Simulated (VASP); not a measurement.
Runs of VASP 6.6.1 on NaMgF3. Symmetry: Cm, No. 8, monoclinic system. The conventional cell has a = 5.587 Å, b = 5.587 Å, c = 3.951 Å, α = 90.00°, β = 90.00°, γ = 90.00°. Around Na (site symmetry m) lie 12 F at 2.79 Å and 1 Mg at 2.80 Å. Mg (site symmetry m) has 3 F at 1.59 to 1.75 Å as nearest neighbours. F (site symmetry m) has 1 Mg at 1.59 Å as nearest neighbours. Around F (site symmetry 1) lie 1 Mg at 1.75 Å. The cell comes from a database or a generator and needn't be the stable form of this composition.

```csv
cell,gap on the mesh (eV),pressure (GPa),largest force (eV/Å)
"atom 2 (Mg) moved by (-0.450, -0.450) A along [1 1 0] and z",5.33,(b),7.42
"atom 2 (Mg) moved by (+0.000, -0.225) A along [1 1 0] and z",5.53,-5.0,(a)
"atom 2 (Mg) moved by (-0.225, -0.450) A along [1 1 0] and z",5.30,5.7,10.59
"atom 2 (Mg) moved by (-0.450, +0.000) A along [1 1 0] and z",5.46,1.6,(c)
```

Alike in all rows: task single point; level LDA; potentials or basis VASP PAW LDA potentials, release 64 (Na_pv, Mg, F); no spin polarisation; k mesh 6 × 6 × 6; cutoff (eV) 520; smearing gaussian 0.05 eV.

Problem. Fill in the values left out.

Solution. (a) 3.00; (b) 8.3; (c) 5.66.

Caveats: forces of over 1 eV/Å show positions far from the minimum, so gaps and moduli don't describe the material at rest.

A k mesh can miss the band edges.

Not every run made on this cell is shown here.

Cost: 4 timed runs behind this (LDA single point; inputs of 5 atoms) needed 54 s to 1.9 min of wall time each, on one MPI rank of AMD EPYC 7R13 (Zen 3). Launch command: `mpirun -np 1 vasp_std > vasp.out`. The hosts were shared, so the times are rough.
